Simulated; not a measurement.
YNiC2:

```
Y Ni C
1.0
     3.61052    0.00000    0.00000
     0.00000    2.24280    2.99123
     0.00000   -2.24280    2.99123
Y Ni C
1 1 2
Direct
  0.00000 0.00314 0.00314
  0.50000 0.61343 0.61343
  0.50000 0.15059 0.45584
  0.50000 0.45584 0.15059
```

The cell is a database's computed one.

* Program: an electronic-structure code
* Task: relaxation of cell and atoms
* Functional: PBE
* Dispersion: D3(BJ)
* Potentials or basis: built-in PAW
* Cutoff: 420 eV (not typed: the program's choice for these potentials)
* k mesh: 7 × 8 × 8
* Occupations: fermi-dirac, width 0.05 eV
* Spin: collinear spin, ferromagnetic start
* Starting moments: [0.0, 1.0, 0.0, 0.0] μB

At the start: volume 12.11 Å³/atom.

Q: Where does the relaxation end?

A: It ends after 7 steps and the volume is 11.90 Å³/atom (-1.7 %); space group Amm2 (No. 38, to 0.05 Å); moment 0.00 μB per cell.

Step by step:
```csv
step,energy change (eV),largest force (eV/Å),volume (Å³)
1,0.0000,0.0658,48.44
2,-0.0106,0.0250,47.67
3,-0.0107,0.0350,47.62
4,-0.0108,0.0065,47.63
5,-0.0097,0.0062,47.63
6,-0.0097,0.0021,47.61
7,-0.0097,0.0021,47.61
```

Final structure:
```xyz
4
Lattice="3.5506 0.0000 0.0000 0.0000 2.2468 2.9843 0.0000 -2.2468 2.9843" Properties=species:S:1:pos:R:3 pbc="T T T"
Y     0.0000    0.0000    0.0171
Ni    1.7753    0.0000    3.6632
C     1.7753   -0.6856    1.8096
C     1.7753    0.6856    1.8096
```

Caveat: the plane-wave basis is chosen anew once the cell has moved, so the energies of steps on either side of that aren't comparable; pairwise dispersion overbinds metals, which lowers pressure and volume; the starting moments weren't kept.

Cost: the PBE+D3(BJ) cell relaxation behind this (4 atoms in its input) needed 42 s of wall time on 2 threads of Intel Xeon 6975P-C (Granite Rapids), with a peak memory of 0.57 GiB. Command: `dft run input.yaml --threads 2 --pin off --max-ram 5632MiB --backend cpu --events-out ev --progress --plain --runs-dir out`. The host was shared, so the time is rough. The program was a development build.
